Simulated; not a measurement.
Set up this calculation, as the native input.

| Item | Value |
| --- | --- |
| Task | single point |
| Functional | PBE |
| Potentials or basis | built-in PAW |
| Cutoff | 420 eV (not typed: the program's choice for these potentials) |
| k mesh | 5 × 5 × 5 |
| Occupations | fermi-dirac, width 0.05 eV |
| Spin | collinear spin, ferromagnetic start |
| Starting moments | [0.0, 5.5, 0.0, 0.0, 0.0] μB |

The system is MnTlCl3.

```
CELL_PARAMETERS angstrom
5.06927 0.00000 0.00000
0.00000 5.06927 0.00000
0.00000 0.00000 5.06927
ATOMIC_POSITIONS crystal
Tl 0.00000 0.00000 0.00000
Mn 0.50000 0.50000 0.50000
Cl 0.50000 0.00000 0.50000
Cl 0.50000 0.50000 0.00000
Cl 0.00000 0.50000 0.50000
```

The cell comes from a database or a generator and needn't be the stable form of this composition.

These files were run (other wordings do the same):

input.yaml

```yaml
crystal:
  lattice:
    - [5.069273, 0.0, 0.0]
    - [0.0, 5.069273, 0.0]
    - [0.0, 0.0, 5.069273]
  atoms:
    - { symbol: Tl, position: [0.0, 0.0, 0.0] }
    - { symbol: Mn, position: [0.5, 0.5, 0.5], spin: 5.5 }
    - { symbol: Cl, position: [0.5, 0.0, 0.5] }
    - { symbol: Cl, position: [0.5, 0.5, 0.0] }
    - { symbol: Cl, position: [0.0, 0.5, 0.5] }
hamiltonian:
  xc: pbe
  pseudopotentials: { kind: paw }
magnetization:
  spin_polarized: true
kpoints:
  mp_grid: { grid: [5, 5, 5] }
scf:
  occupations: { method: fermi_dirac, width: 0.05 }
output:
  forces: true
  stress: true
  eigenvalues: true
```

Potentials or basis: built-in PAW.

Launch:

```console
$ dft run input.yaml --threads 2 --pin off --max-ram 5120MiB --backend cpu --events-out ev --progress --plain --runs-dir out
```

Results of the run:

```yaml
Pressure: 0.0 GPa
Band_gap_on_the_k_mesh: 1.40 eV, indirect (least direct gap 1.93 eV)
Net_moment: 5.00 μB per cell
Absolute_moment: 5.00 μB per cell
Site_moments: Tl +0.00; Mn +4.39; Cl +0.07 μB
```

Caveat: odd divisions of the mesh miss points on the zone boundary, where band edges often lie, so the gap on the mesh can be too wide; spin-orbit coupling is left out, which as a rule narrows the gap of such compounds by several tenths of an eV; a cell with one magnetic atom can't hold antiferromagnetic order, which such compounds often take.

It took 6.3 s on 2 threads of Intel(R) Xeon(R) Processor @ 2.70GHz, on a shared host, peak memory 0.47 GiB.
